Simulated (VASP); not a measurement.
Here is a VASP 6.6.1 calculation.

Contents of INCAR:

```
SYSTEM = GaP
ALGO = Normal
EDIFF = 1E-7
ENCUT = 520
GGA = PE
ISIF = 2
ISMEAR = 0
LASPH = .TRUE.
LCHARG = .TRUE.
LELF = .TRUE.
LREAL = .FALSE.
LVHAR = .TRUE.
LWAVE = .FALSE.
NELM = 60
PREC = Accurate
SIGMA = 0.028000000000000004
```

KPOINTS

```
k-points
0
G
  8 8 4
  0 0 0
```

Contents of POSCAR:

```
GaP
1.0
    3.8417188846      0.0000000000      0.0000000000
   -1.9208594423      3.3270261483      0.0000000000
    0.0000000000      0.0000000000      6.3329327300
Ga P
2 2
Direct
    0.3333333333      0.6666666667      0.0000544900
    0.6666666667      0.3333333333      0.5000544900
    0.3333333333      0.6666666667      0.3739455100
    0.6666666667      0.3333333333      0.8739455100
```

Potentials or basis: VASP PAW PBE potentials, release 64 (Ga_d, P).

The run is started by

```bash
$ cat potpaw_PBE.64/Ga_d/POTCAR potpaw_PBE.64/P/POTCAR > POTCAR
$ mpirun -np 1 vasp_std > vasp.out
```

**Question.** Estimate the pressure.

**Answer.** 2.5 GPa.

**Question.** Estimate the band gap on the k mesh.

**Answer.** 1.37 eV, direct.

Forces on the atoms (eV/Å):
```
Ga   0.000  0.000  0.002
Ga   0.000  0.000  0.002
P    0.000  0.000 -0.002
P    0.000  0.000 -0.002
```

A k mesh can miss the band edges.

The PBE single point behind this (4 atoms in its input) took 35 s of wall time on one MPI rank of Intel Xeon 6975P-C (Granite Rapids). The host was shared with other jobs.
